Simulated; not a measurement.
**HfOs: how the free axis answers a strain**

HfOs, Pm-3m, a = 3.224 Å. The structure is a COD entry; whether it is the stable form wasn't checked. The program: PBEsol, PAW, 420 eV, Γ-centred 16×16×16 mesh on 2 atoms, Gaussian smearing 0.10 eV; no spin polarisation. Series: biaxial strain in the a-b plane, c and atoms relaxed; x is the strain in per cent. y is the change of c in per cent of 3.224 Å.

```
x (%) y (%)
 -4.5   4.23
 -3.0      ?
 -1.5   1.05
  0.0   0.00
  1.5  -0.91
  3.0  -1.76
  4.5  -2.54
```

Task: Fit y = c1 x + c2 x² to the other rows, say what c1 measures, and predict the missing y.

Result: Least squares on the rows shown. y = −0.7376 x + 0.04237 x². With no stress along c, c1 = −2C12/C11 = -0.738. With a term in x³ added, the coefficient of x becomes -0.6564, 11 % less, which shows how far this figure hangs on the form. At x = -3.0 the fit asked for gives 2.59 %. The run gave 2.25 %, so the fit is 0.34 % too high, 5 % of the span of the series, against an rms of 0.10 % on the fitted rows. With a term in x³ added, a fit to the same known rows predicts 2.47 %, which recovers part of the miss; the known rows don't hold the rest.

Spin–orbit coupling is left out, which can shift energies with elements as heavy as these.

Wall-clock times with 2 atoms in the input, where recorded: PBEsol single point, 8.9 s; PBEsol cell relaxation (6 runs), 81 s to 2.3 min each. They ran on one thread of Arm Neoverse V1. The times give a sense of scale, and aren't a controlled comparison. The hosts were shared, and the program was a development build.
